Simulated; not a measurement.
Superlattices of relaxed bulk GaAs (F-43m, 22.64 Å³/atom, gap on the mesh 0.42 eV) and InAs in the same structure; m/n counts planes of the exchanged element, first for GaAs. Cell and atoms are relaxed, and the formation energy counts from both relaxed end members.

These are results of DFT PBEsol, scalar-relativistic, plane waves, PAW, not measurements.

Cutoff 420 eV, Gaussian smearing of 0.10 eV, energies at zero smearing, symmetry of each start kept, no spin polarisation.

```json
{"start": "2/4 along [110]", "atoms": "12", "k mesh": "8×6×4", "formation energy (meV/atom)": "14.8", "volume (Å³/atom)": "26.26"}
{"start": "1/5 along [111]", "atoms": "12", "k mesh": "12×12×2", "formation energy (meV/atom)": "15.6", "volume (Å³/atom)": "27.27"}
{"start": "1/2 along [001]", "atoms": "6", "k mesh": "10×10×10", "formation energy (meV/atom)": "18.0", "volume (Å³/atom)": "26.29"}
{"start": "1/1 along [001]", "atoms": "4", "k mesh": "8×8×6", "formation energy (meV/atom)": "20.7", "volume (Å³/atom)": "25.35"}
```

Zero in every row: gap on the mesh (eV).

Small energy differences in metals hang on the k mesh (about 10 mJ/m² or 1 to 2 meV/atom on the mesh of the relaxation).

Cost: 4 runs of about 50 core-minutes in all, on Arm Neoverse V1 (shared hosts).